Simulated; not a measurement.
## How much do the gradients of S2O5F2 depend on the method?

Cell: an entry of the Crystallography Open Database (COD) whose atoms were relaxed with PBE, the cell held.

```cif
data_S2O5F2
_symmetry_space_group_name_H-M 'P-42_1c'
_symmetry_Int_Tables_number 114
_cell_length_a 7.5214
_cell_length_b 7.5214
_cell_length_c 9.2610
_cell_angle_alpha 90.000
_cell_angle_beta 90.000
_cell_angle_gamma 90.000
loop_
_atom_site_label
_atom_site_type_symbol
_atom_site_symmetry_multiplicity
_atom_site_Wyckoff_symbol
_atom_site_fract_x
_atom_site_fract_y
_atom_site_fract_z
S S 8 e 0.6750 0.0790 0.1367
O9 O 4 d 0.5000 0.0000 0.2215
O13 O 8 e 0.7090 0.9773 0.0102
O21 O 8 e 0.7990 0.1120 0.2492
F F 8 e 0.5950 0.2614 0.0879
```

One atom of each set is listed.

First run. The numbers come from a DFT calculation (PBE, plane waves and PAW, scalar-relativistic, 420 eV cutoff, Γ-centred 3×3×3 k-points, Fermi–Dirac smearing 0.02 eV).

```tsv
site	V_zz (10²¹ V/m²)	η
S	-9.97	0.34
O9	17.25	0.71
O13	12.06	0.12
O21	11.99	0.17
F	24.9	0.09
```

Second run. The same atoms and settings, except that the functional is r2SCAN and the cutoff is 500 eV.

**Question.** What does the second run give?

**Answer.** 

```json
{"site": "S", "V_zz": "-10.77", "η": "0.36", "change of V_zz": "-0.80"}
{"site": "O9", "V_zz": "17.81", "η": "0.72", "change of V_zz": "+0.56"}
{"site": "O13", "V_zz": "12.51", "η": "0.12", "change of V_zz": "+0.45"}
{"site": "O21", "V_zz": "12.45", "η": "0.17", "change of V_zz": "+0.46"}
{"site": "F", "V_zz": "25.9", "η": "0.09", "change of V_zz": "+1.00"}
```

The largest change of V_zz is on F, from 24.9 to 25.9. In per cent, |V_zz| changes by +8 on S, +3 to +4 on O, +4 on F (all sites that start above 0.5).

For the second run: The largest force is 0.9 eV/Å, so the atoms aren't at the calculated equilibrium and relaxing them would move these values.

Time and hardware: of two timed runs behind this (inputs of 36 atoms), the shorter took 1.7 min of wall time and the longer 3.2 min, on one thread of Intel Xeon Platinum 8488C (Sapphire Rapids). Launch command: `dft run input.yaml --threads 1 --pin off --max-ram 3072MiB --backend cpu --events-out ev --progress --plain --runs-dir out`. The hosts were shared, so the times are rough. The program was a development build.
